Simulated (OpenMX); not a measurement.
Crystal: Mg2Ge.

```xyz
3
Lattice="0.0000 3.1890 3.1890 3.1890 0.0000 3.1890 3.1890 3.1890 0.0000" Properties=species:S:1:pos:R:3 pbc="T T T"
Ge    0.0240    0.0022   -0.0280
Mg    4.7824    4.7555    4.7935
Mg    1.5980    1.5903    1.5909
```

The cell isn't the ideal one: atoms moved at random, drawn with an rms of 0.05 Å.

Base run:

- Program: OpenMX 3.8.5
- Functional: PBE
- Potentials or basis: OpenMX 2013 PBE set, Ge7.0-s3p2d2f1, Mg7.0-s3p2d2, grid cutoff 500 Ry
- k mesh: 7 × 7 × 7
- Occupations: fermi-dirac, width 0.05 eV
- Spin: no spin polarisation

Its results: band gap on the k mesh 0.27 eV, indirect (least direct gap 1.21 eV); pressure 1.6 GPa; largest force 0.199 eV/Å.

Task: After a change of settings the same cell gave: band gap on the k mesh none (metal or under the smearing width); pressure 3.2 GPa; largest force 0.194 eV/Å. Which change was it?
A. potentials or basis from OpenMX 2013 PBE set, Ge7.0-s3p2d2f1, Mg7.0-s3p2d2, grid cutoff 500 Ry to OpenMX 2013 PBE set, Ge7.0-s3p2d2, Mg7.0-s3p2d1, grid cutoff 500 Ry; k mesh from 7 × 7 × 7 to 3 × 3 × 3
B. potentials or basis from OpenMX 2013 PBE set, Ge7.0-s3p2d2f1, Mg7.0-s3p2d2, grid cutoff 500 Ry to OpenMX 2013 PBE set, Ge7.0-s2p2d1, Mg7.0-s3p2, grid cutoff 500 Ry
C. potentials or basis from OpenMX 2013 PBE set, Ge7.0-s3p2d2f1, Mg7.0-s3p2d2, grid cutoff 500 Ry to OpenMX 2013 PBE set, Ge7.0-s3p2d2, Mg7.0-s3p2d1, grid cutoff 500 Ry
D. potentials or basis from OpenMX 2013 PBE set, Ge7.0-s3p2d2f1, Mg7.0-s3p2d2, grid cutoff 500 Ry to OpenMX 2013 PBE set, Ge7.0-s3p2d2, Mg7.0-s3p2d1, grid cutoff 500 Ry; k mesh from 7 × 7 × 7 to 5 × 5 × 5

Result: B.

Caveats: the basis of atomic orbitals isn't converged, which shifts pressures, moduli and gaps; an odd mesh through Γ misses points on the zone boundary, where band edges often lie (some runs).

Run times: 6 timed runs behind this (PBE single point; inputs of 3 atoms) took 93 s to 4.2 min of wall time each (median 2.4 min), on one thread of Arm Neoverse N1. Launch command: `openmx Mg2Ge.dat -nt 1 > Mg2Ge.std`. The hosts were shared with other jobs, which can slow a run.
